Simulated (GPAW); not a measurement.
Wanted: an ASE script for a GPAW 26.7.0 run.

```yaml
Task: equation of state
Functional: TASK
Potentials_or_basis: GPAW PAW data sets (gpaw-data 1.2.1)
Cutoff: 600 eV
Basis: pw
k_mesh: 8 × 8 × 8
Occupations: fermi-dirac, width 0.05 eV
Spin: no spin polarisation
Maxiter: 150
Eos_scales: "[0.94, 0.96, 0.98, 1.0, 1.02, 1.04, 1.06]"
```

The structure of GaP lies in GaP.xyz:

```xyz
2
Lattice="0.0000000000 2.7252500000 2.7252500000 2.7252500000 0.0000000000 2.7252500000 2.7252500000 2.7252500000 0.0000000000" Properties=species:S:1:pos:R:3 pbc="T T T"
Ga     0.0000000000      0.0000000000      0.0000000000
P      4.0878750000      4.0878750000      4.0878750000
```

One way to write it, as run:

run.py

```python
from ase.eos import EquationOfState
from ase.io import Trajectory, read
from ase.units import GPa
from gpaw import GPAW, PW

atoms = read('GaP.xyz')

traj = Trajectory('eos.traj', 'w')
volumes, energies = [], []
for x in [0.94, 0.96, 0.98, 1.0, 1.02, 1.04, 1.06]:
    a = atoms.copy()
    a.set_cell(atoms.cell * x**(1 / 3), scale_atoms=True)
    calc = GPAW(mode=PW(600),
                xc='MGGA_X_TASK+LDA_C_PW',
                kpts={'size': (8, 8, 8), 'gamma': True},
                occupations={'name': 'fermi-dirac', 'width': 0.05},
                nbands=11,
                convergence={'density': 1e-05, 'energy': 1e-05},
                maxiter=150,
                txt=f'eos-{x:.2f}.txt')
    a.calc = calc
    energies.append(a.get_potential_energy(force_consistent=True))
    volumes.append(a.get_volume())
    p = -a.get_stress()[:3].mean() / GPa
    calc.write(f'eos-{x:.2f}.gpw')
    traj.write(a)
    print(f'{x:.2f} {volumes[-1]:10.4f} A^3 {energies[-1]:14.6f} eV {p:9.3f} GPa', flush=True)

v0, e0, B = EquationOfState(volumes, energies, eos='birchmurnaghan').fit()
print(f'V0 = {v0:.4f} A^3, E0 = {e0:.6f} eV, B0 = {B / GPa:.2f} GPa')
```

Potentials or basis: GPAW PAW data sets (gpaw-data 1.2.1), pw.

Run with:

```bash
$ OMP_NUM_THREADS=1 python run.py
```

Results of the run:

| Property | Result |
| --- | --- |
| Equilibrium volume | 21.49 Å³/atom (rough: see the caveat) |
| Bulk modulus | 82 GPa (rough) |

Caveat: the data sets keep Ga 3d, Li 1s and Be 1s frozen, and some such compounds lay over 1.5 % in volume off other programs; the minimum lies near or beyond the end of the volumes run; the PAW data sets were made with another functional, which shifts forces and pressure a little.

Wall time 3.8 min on 1 thread of Intel(R) Xeon(R) Platinum 8488C (Sapphire Rapids) (shared host), peak memory 0.55 GiB.
